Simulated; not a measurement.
# SiS2: further runs on the relaxed cell

The task here is to estimate one member of a computed series from the others.

Computed with an electronic-structure code (DFT PBEsol, scalar-relativistic, plane waves, PAW, unless a step's input says otherwise).

1 further run of the same task is left out (set aside as unsound or not needed).

## The system as given

Symmetry: I-42d, No. 122, tetragonal system. Conventional cell: a = 5.500 Å, b = 5.500 Å, c = 8.608 Å, α = 90.00°, β = 90.00°, γ = 90.00°. Around Si (site symmetry -4) lie 4 S at 2.14 Å. Around S (site symmetry 2) lie 2 Si at 2.14 Å.

Coordinates:

```cif
data_structure
_symmetry_space_group_name_H-M 'I-42d'
_symmetry_Int_Tables_number 122
_cell_length_a 5.5001
_cell_length_b 5.5001
_cell_length_c 8.6084
_cell_angle_alpha 90.000
_cell_angle_beta 90.000
_cell_angle_gamma 90.000
_cell_volume 260.41
loop_
_atom_site_label
_atom_site_type_symbol
_atom_site_symmetry_multiplicity
_atom_site_Wyckoff_symbol
_atom_site_fract_x
_atom_site_fract_y
_atom_site_fract_z
_atom_site_occupancy
Si1 Si 4 a 0.00000 0.00000 0.00000 1
S1 S 8 d 0.22529 0.25000 0.12500 1
```

This cell was relaxed beforehand with the same method: volume 21.70 Å³/atom, gap on the mesh 2.90 eV.

Set-up of the first run:

input.yaml reads:

```yaml
crystal:
  lattice:
    - [-2.7500257198, 2.7500257198, 4.3041955687]
    - [2.7500257198, -2.7500257198, 4.3041955687]
    - [2.7500257198, 2.7500257198, -4.3041955687]
  atoms:
    - { symbol: Si, position: [0.0, 0.0, 0.0] }
    - { symbol: Si, position: [0.75, 0.25, 0.5] }
    - { symbol: S, position: [0.375, 0.3502909779, 0.4752909779] }
    - { symbol: S, position: [0.6497090221, 0.125, 0.0247090221] }
    - { symbol: S, position: [0.875, 0.8997090221, 0.5247090221] }
    - { symbol: S, position: [0.1002909779, 0.625, 0.9752909779] }
basis:
  ecutwfc: 420
kpoints:
  mp_grid: { grid: [6, 6, 6] }
  band_path:
    path:
      - [[0.0, 0.0, 0.0], [0.0, 0.0, 0.5], [0.25, 0.25, 0.25], [0.0, 0.5, 0.0], [0.0, 0.0, 0.0], [0.5, 0.5, -0.5], [0.35205388, 0.64794612, -0.35205388]]
      - [[-0.35205388, 0.35205388, 0.35205388], [0.0, 0.0, 0.0]]
      - [[0.0, 0.0, 0.5], [-0.20410776, 0.20410776, 0.5]]
      - [[0.5, 0.5, -0.20410776], [0.5, 0.5, -0.5]]
    npoints: 14
hamiltonian:
  xc: pbesol
scf:
  occupations: { method: gaussian, width: 0.02 }
  n_extra_bands: 15
output:
  forces: true
  stress: true
  eigenvalues: true
  populations: true
  dos: { projected: true, de: 0.02, nscf_kmesh: { grid: [9, 9, 9] } }
  bader: true
  write_density: true
  write_potential: true
  elf: true
  volumetric_format: npy
```

Command:

```console
> dft run input.yaml --threads 2 --pin off --max-ram 5120MiB --backend cpu --events-out ev --progress --plain --runs-dir out
```

Among the steps run: Static run: bands, density of states and charges; Band edges anywhere in the zone; Levels beside the edges; Point at V/V0 = 0.97; Point at V/V0 = 1.03; Point at V/V0 = 0.94; Volume × 1.06.

One of the session's tables, all rows but one given; the rest of the session is left out.

It belongs to the step «Energy against volume». 

| volume (Å³/atom) | energy above the lowest point (meV/atom) | pressure (GPa) | gap on the mesh (eV) |
| --- | --- | --- | --- |
| 20.399 | 7.0 | 1.82 | 2.55 |
| 21.050 | 1.7 | 0.89 | 2.75 |
| 21.701 | 0.0 | 0.01 | 2.90 |
| 22.352 | ? | ? | ? |
| 23.003 | 5.6 | -1.31 | 3.17 |

**Question.** Estimate the row for volume (Å³/atom) = 22.352.

Worked estimate for «energy above the lowest point (meV/atom)». A straight line through the neighbours (21.701, 0.0) and (23.003, 5.6) gives 0.0 + (5.6 − 0.0) × (22.352 − 21.701) / (23.003 − 21.701) = 2.8; a parabola fitted to 3 rows on both sides gives 1.3.

The run gave: energy above the lowest point (meV/atom): 1.5; pressure (GPa): -0.72; gap on the mesh (eV): 3.04. In «energy above the lowest point (meV/atom)» the line misses by +1.3 and the parabola by -0.2.

Cost: 6 of the runs behind this (inputs of 6 atoms) took 7.4 to 75 s of wall time each (median 21 s), on 2 threads of Intel Xeon Platinum 8259CL (Skylake/Cascade Lake). Of these: PBEsol fixed-volume relaxation (4 runs), 20 to 31 s each; PBEsol single point, 75 s. The times give a sense of scale, and aren't a controlled comparison. The hosts were shared, and the program was a development build.
